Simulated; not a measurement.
A (100) slab of Zr₃O (P6_322 (No. 182)), 9 planes, outer planes Zr2O (top) and Zr2O (bottom), with 24 atoms (Zr18O6) in a surface cell of A = 29.468 Å², as cut from the bulk:

```yaml
crystal:
  lattice:
    - [5.21535, 0.00000, 0.00000]
    - [0.00000, 5.65031, 0.00000]
    - [0.00000, 0.00000, 28.10791]
  atoms:
    - { symbol: Zr, position: [0.50000, 0.66968, 0.26683] }
    - { symbol: Zr, position: [0.00000, 0.33032, 0.26683] }
    - { symbol: O, position: [0.25000, 0.00000, 0.26788] }
    - { symbol: Zr, position: [0.00000, 0.83937, 0.32591] }
    - { symbol: Zr, position: [0.50000, 0.16063, 0.32591] }
    - { symbol: O, position: [0.75000, 0.00000, 0.38394] }
    - { symbol: Zr, position: [0.00000, 0.33032, 0.38499] }
    - { symbol: Zr, position: [0.50000, 0.66968, 0.38499] }
    - { symbol: Zr, position: [0.50000, 0.16968, 0.44092] }
    - { symbol: Zr, position: [0.00000, 0.83032, 0.44092] }
    - { symbol: O, position: [0.25000, 0.50000, 0.44197] }
    - { symbol: Zr, position: [0.00000, 0.33937, 0.50000] }
    - { symbol: Zr, position: [0.50000, 0.66063, 0.50000] }
    - { symbol: O, position: [0.75000, 0.50000, 0.55803] }
    - { symbol: Zr, position: [0.00000, 0.83032, 0.55908] }
    - { symbol: Zr, position: [0.50000, 0.16968, 0.55908] }
    - { symbol: Zr, position: [0.50000, 0.66968, 0.61501] }
    - { symbol: Zr, position: [0.00000, 0.33032, 0.61501] }
    - { symbol: O, position: [0.25000, 0.00000, 0.61606] }
    - { symbol: Zr, position: [0.00000, 0.83937, 0.67409] }
    - { symbol: Zr, position: [0.50000, 0.16063, 0.67409] }
    - { symbol: O, position: [0.75000, 0.00000, 0.73212] }
    - { symbol: Zr, position: [0.00000, 0.33032, 0.73317] }
    - { symbol: Zr, position: [0.50000, 0.66968, 0.73317] }
```

The calculation used DFT PBE, scalar-relativistic, plane waves, PAW. Plane waves to 420 eV, a k mesh through Γ of 7×6×1 on the computed 24-atom cell and Gaussian smearing (0.10 eV); no spin polarisation.

Against the same 24 atoms in the bulk, the slab as cut lies 7.596 eV higher and the relaxed slab 6.638 eV higher.

Problem. Work out the surface energy before and after relaxation.

Solution. The slab has two faces, so γ = (E_slab − N·E_bulk)/(2A), the mean of both. As cut: 7.596/(2 × 29.468) = 0.1289 eV/Å², and 1 eV/Å² = 16.02 J/m², so γ = 2.06 J/m². Relaxed: 6.638/(2 × 29.468) = 0.1126 eV/Å² = 1.80 J/m². Relaxation recovers 13 % of the cost of cutting.

Problem. What is the ideal work of this cut, per area?

Solution. Griffith's ideal work is 2γ: 4.13 J/m² if the new faces stay rigid, 3.61 J/m² if they relax. Other cuts parallel to this plane can cost less. One thickness was run, 9 planes, so γ can still shift with it.

Wall-clock times, where recorded: PBE single point (2 runs, 8 to 24 atoms), 52 s to 2.6 min each; PBE cell relaxation (8 atoms), 3.7 min; PBE relaxation (24 atoms), 13 min. They ran on 2 threads of various AMD EPYC and Intel Xeon processors. Launch command: `dft run input.yaml --threads 2 --pin off --max-ram 5120MiB --backend cpu --events-out ev --progress --plain --runs-dir out`. Each time covers all that its run computed. The hosts were shared, and the program was a development build.
